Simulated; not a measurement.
# Si2N2O: forces, levels, charges and fields

Aim: for Si2N2O, a database entry, slightly rescaled, find its forces and stress, its levels, and how its atoms share the electrons. The atoms and the cell stay fixed.

Computed, not measured: unnamed code, DFT, r2SCAN, no spin polarisation, plane waves, PAW.

### Step 1. Geometry

It takes space group Cmc2_1 (No. 36, orthorhombic). The conventional cell has a = 8.822 Å, b = 5.483 Å, c = 4.839 Å, α = 90.00°, β = 90.00°, γ = 90.00°. Si (site symmetry 1) is surrounded by 1 O at 1.64 Å and 3 N at 1.66 to 1.76 Å. Around O (site symmetry m) lie 2 Si at 1.64 Å. N (site symmetry 1) has 3 Si at 1.66 to 1.76 Å as nearest neighbours.

Structure file:

```
CELL_PARAMETERS angstrom
4.41098 2.74172 0.00000
4.41098 -2.74172 0.00000
0.00000 0.00000 -4.83897
ATOMIC_POSITIONS crystal
Si 0.33000 0.03200 0.72900
Si 0.67000 0.96800 0.22900
Si 0.96800 0.67000 0.72900
Si 0.03200 0.33000 0.22900
O 0.20400 0.79600 0.77000
O 0.79600 0.20400 0.27000
N 0.34650 0.09310 0.37400
N 0.65350 0.90690 0.87400
N 0.90690 0.65350 0.37400
N 0.09310 0.34650 0.87400
```

It is a restart: the density comes from an earlier run on this cell.

### Step 2. Self-consistent run

The input, input.yaml:

```yaml
crystal:
  lattice:
    - [4.410984, 2.741721, 0.0]
    - [4.410984, -2.741721, 0.0]
    - [0.0, 0.0, -4.838974]
  atoms:
    - { symbol: Si, position: [0.33, 0.032, 0.729] }
    - { symbol: Si, position: [0.67, 0.968, 0.229] }
    - { symbol: Si, position: [0.968, 0.67, 0.729] }
    - { symbol: Si, position: [0.032, 0.33, 0.229] }
    - { symbol: O, position: [0.204, 0.796, 0.77] }
    - { symbol: O, position: [0.796, 0.204, 0.27] }
    - { symbol: "N", position: [0.3465, 0.0931, 0.374] }
    - { symbol: "N", position: [0.6535, 0.9069, 0.874] }
    - { symbol: "N", position: [0.9069, 0.6535, 0.374] }
    - { symbol: "N", position: [0.0931, 0.3465, 0.874] }
  symmetry: { tolerance: 0.0003 }
kpoints:
  mp_grid: { grid: [6, 6, 5], shift: [0, 0, 0] }
  band_path:
    path:
      - [0.0, 0.0, 0.0]
      - [0.5, 0.5, 0.0]
      - [0.65341369, 0.34658631, 0.0]
      - [0.34658631, -0.34658631, 0.0]
      - [0.0, 0.0, 0.0]
      - [0.0, 0.0, -0.5]
      - [0.34658631, -0.34658631, -0.5]
      - [0.65341369, 0.34658631, -0.5]
      - [0.5, 0.5, -0.5]
      - [0.5, 0.5, 0.0]
      - [0.0, 0.0, 0.0]
    npoints: 6
magnetization:
  spin_polarized: false
scf:
  occupations: { method: fermi_dirac, width: 0.034 }
  lower_state_search: "off"
  max_iter: 200
hamiltonian:
  pseudopotentials: { kind: paw }
  xc: r2scan
basis:
  ecutwfc: 500
  fft_grid_basis: typed
output:
  forces: true
  stress: true
  eigenvalues: true
  bader: true
  populations: true
  elf: true
  write_potential: true
  volumetric_format: npy
  dos:
    e_range: [-12, 8]
    de: 0.05
    projected: { site_lists: { "N": ["N"], O: [O], Si: [Si] } }
checkpoint:
  read: saved_state
```

What does the calculation give? Wanted: largest force; pressure; gap; Bader charges.

As calculated:

| quantity | value |
| --- | --- |
| largest force | 2.135 eV/Å on Si |
| pressure | 4.2 GPa |
| formation energy (elements from separate runs) | -1.80 eV/atom |
| gap (mesh and path) | 5.74 eV, direct |
| Bader charges | Si +3.26, O -1.69, N -2.42 e |

What this shows: It is gapped: 5.74 eV, direct at the points sampled. A semilocal functional usually gives too small a gap. Forces reach 2.1 eV/Å, so the geometry is far from rest and the levels are not those of the relaxed cell. Set against separate runs on the elements (Si diamond, O2 molecule, N2 molecule), it forms at -1.80 eV per atom, so it holds against falling apart into elements. Si loses most charge (+3.26 e on average) and N gains most (-2.42 e). Si feels the largest force, 2.14 eV/Å, so the positions are not relaxed.

Run time: the run behind this (10 atoms in its input) took 2.4 min of wall time on one thread (processor not recorded). The program was a development build.
